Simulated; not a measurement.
## Trial inputs on ZnO

All trials start from this input:

```yaml
crystal:
  lattice:
    - [0.0, 2.2792549951, 2.2792549951]
    - [2.2792549951, 0.0, 2.2792549951]
    - [2.2792549951, 2.2792549951, 0.0]
  atoms:
    - { symbol: Zn, position: [0.0, 0.0, 0.0] }
    - { symbol: O, position: [0.75, 0.75, 0.75] }
basis:
  ecutwfc: 420
kpoints:
  mp_grid: { grid: [6, 6, 6] }
hamiltonian:
  xc: pbe
scf:
  occupations: { method: gaussian, width: 0.1 }
output:
  forces: true
  stress: true
  eigenvalues: true
```

Command:

```bash
dft run input.yaml --threads 1 --pin off --max-ram 1331MiB --backend cpu --events-out ev --progress --plain --runs-dir out
```

The run converges in 6 SCF iterations on 16 irreducible k-points: pressure 5.47 GPa, gap on the sampled k-points 0.69 eV.

These settings were drawn at random to show what each does; none of the numbers is a converged property of the crystal. Each trial's input is given as a difference from the reference's; energies are extrapolated to zero smearing where there is one, and pressure is positive in compression.

Question: Trial 1 (volume scaled):

```diff
 crystal:
   lattice:
-    - [0.0, 2.2792549951, 2.2792549951]
-    - [2.2792549951, 0.0, 2.2792549951]
-    - [2.2792549951, 2.2792549951, 0.0]
+    - [0.0, 2.3166264733, 2.3166264733]
+    - [2.3166264733, 0.0, 2.3166264733]
+    - [2.3166264733, 2.3166264733, 0.0]
 kpoints:
+  band_path: { path: [[0, 0, 0], [0.5, 0, 0], [0.5, 0.5, 0.5]], npoints: 4 }
```

What does the program give?

Answer: The run converges in 6 SCF iterations on 16 irreducible k-points: energy 7.36 meV per atom below the reference, pressure -1.24 GPa, gap on the sampled k-points 0.63 eV.

Question: Trial 2:

```diff
 basis:
-  ecutwfc: 420
+  ecutwfc: "10 Ha"
+  ecutrho_ratio: 6
 hamiltonian:
-  xc: pbe
+  xc: lda
 scf:
+  lower_state_search: "off"
+  convergence: { dr2_threshold: "1e-13 eV" }
+magnetization:
+  spin_polarized: true
```

How does this run end?

Answer: The run converges in 13 SCF iterations on 16 irreducible k-points: pressure -7.33 GPa, gap on the sampled k-points 0.76 eV, cell moment 0.00 μB. It warns that the cutoff lies under the recommended one, 420 eV for these potentials; that no starting moments were given.

Question: Trial 3:

```diff
 hamiltonian:
-  xc: pbe
+  xc: lda
+  pseudopotentials: { kind: paw, accuracy: perfect }
 scf:
+  max_iter: 15
+  convergence: { dr2_threshold: "1e-22 eV" }
```

What happens?

Answer: The program refuses the input:

```text
Error: YAML parse error: error: line 15 column 44: unknown variant `perfect`, expected one of standard, stringent, lanthanide_3plus
```

Next try, with these keys changed back:

```diff
 hamiltonian:
-  pseudopotentials: { kind: paw, accuracy: perfect }
```

The run converges in 14 SCF iterations on 16 irreducible k-points: pressure -6.61 GPa, gap on the sampled k-points 0.63 eV.

Question: Trial 4 (origin moved):

```diff
 crystal:
   atoms:
-    - { symbol: Zn, position: [0.0, 0.0, 0.0] }
-    - { symbol: O, position: [0.75, 0.75, 0.75] }
+    - { symbol: Zn, position: [0.918, 0.69, 0.335] }
+    - { symbol: O, position: [1.668, 1.44, 1.085] }
-basis:
-  ecutwfc: 420
+basis: {}
 kpoints:
-  mp_grid: { grid: [6, 6, 6] }
+  mp_grid: { grid: [4, 4, 4] }
 hamiltonian:
-  xc: pbe
+  xc: hse06
```

What happens?

Answer: The run converges in 14 SCF iterations on 8 irreducible k-points: pressure 1.19 GPa, gap on the sampled k-points 2.42 eV. It warns that the threshold of exact exchange is loose for the stress; that the SCF threshold is loose for the stress.

Question: Trial 5 (volume scaled):

```diff
 crystal:
   lattice:
-    - [0.0, 2.2792549951, 2.2792549951]
-    - [2.2792549951, 0.0, 2.2792549951]
-    - [2.2792549951, 2.2792549951, 0.0]
+    - [0.0, 2.4153231043, 2.4153231043]
+    - [2.4153231043, 0.0, 2.4153231043]
+    - [2.4153231043, 2.4153231043, 0.0]
 basis:
+  precision: f64
 hamiltonian:
-  xc: pbe
+  xc: pw92
+magnetization:
+  spin_polarized: true
+  initial_magnetization: 0.0
+  spin_locking: { lock_magnetization: hard }
```

What happens?

Answer: The run converges in 7 SCF iterations on 16 irreducible k-points: pressure -21.73 GPa, gap on the sampled k-points 0.35 eV, cell moment 0.00 μB. It warns that no starting moments were given; that the SCF threshold is loose for the stress.

Question: Trial 6:

```diff
 kpoints:
-  mp_grid: { grid: [6, 6, 6] }
+  mp_grid: { kspacing: 0.65 }
 scf:
+  mixing: { algorithm: anderson, beta: 0.049 }
+  eigensolver: { mixed_precision: false }
+  max_iter: 80
+  convergence: { dr2_threshold: "1e-11 eV" }
```

What happens?

Answer: The run converges in 12 SCF iterations on 8 irreducible k-points: energy 10.7 meV per atom above the reference, pressure 5.53 GPa, gap on the sampled k-points 0.68 eV.

Question: Trial 7:

```diff
 hamiltonian:
-  xc: pbe
+  xc: lda
 scf:
-  occupations: { method: gaussian, width: 0.1 }
+  occupations: { method: fixed }
+  convergence: { dr2_threshold: "1e-10 eV" }
```

What happens?

Answer: The run converges in 8 SCF iterations on 16 irreducible k-points: pressure -6.61 GPa, gap on the sampled k-points 0.63 eV.

Question: Trial 8:

```diff
 hamiltonian:
+  hubbard: { sites: [{ species: Zn, l: d, u_eff: 0.75 }] }
 scf:
+  convergence: { dr2_threshold: "1e-9 eV" }
```

What happens?

Answer: The run converges in 10 SCF iterations on 16 irreducible k-points: pressure 5.62 GPa, gap on the sampled k-points 0.77 eV. It warns that the SCF threshold is loose for the stress. Under a U the state reached may not be the lowest.

Question: Trial 9 (volume scaled):

```diff
 crystal:
   lattice:
-    - [0.0, 2.2792549951, 2.2792549951]
-    - [2.2792549951, 0.0, 2.2792549951]
-    - [2.2792549951, 2.2792549951, 0.0]
+    - [0.0, 2.3599378992, 2.3599378992]
+    - [2.3599378992, 0.0, 2.3599378992]
+    - [2.3599378992, 2.3599378992, 0.0]
 basis:
-  ecutwfc: 420
+  ecutwfc: "30 Ry"
 hamiltonian:
-  xc: pbe
+  xc: r2scan
```

What does the program give?

Answer: The run converges in 8 SCF iterations on 16 irreducible k-points: pressure -12.75 GPa, gap on the sampled k-points 0.96 eV. It warns that the cutoff lies under the recommended one, 500 eV for these potentials.

Question: Trial 10:

```diff
 scf:
+  max_iter: 30
+  convergence: { dr2_threshold: "1e-8 eV" }
+magnetization:
+  spin_polarized: true
+  noncollinear: true
```

What does the program give?

Answer: The program refuses the input:

```text
Error: inconsistent input (magnetization.noncollinear, magnetization.spin_polarized): are mutually exclusive — non-collinear runs carry the full vector magnetisation; drop spin_polarized
```

Next try, with these keys changed back:

```diff
-magnetization:
-  spin_polarized: true
-  noncollinear: true
```

The run converges in 8 SCF iterations on 16 irreducible k-points: the reference's energy to 0.01 meV per atom, pressure 5.47 GPa, gap on the sampled k-points 0.69 eV. It warns that the SCF threshold is loose for the stress.

Wall-clock times with 2 atoms in the input, where recorded: LDA single point (4 runs), 1.8 to 4.8 s each; PBE single point (4 runs), 1.5 to 3.1 s each; PBE+U single point, 3.7 s; r2SCAN single point, 4.2 s; HSE06 single point, 20 s. They ran on one thread (processor not recorded). This isn't a like-for-like benchmark. The program was a development build.
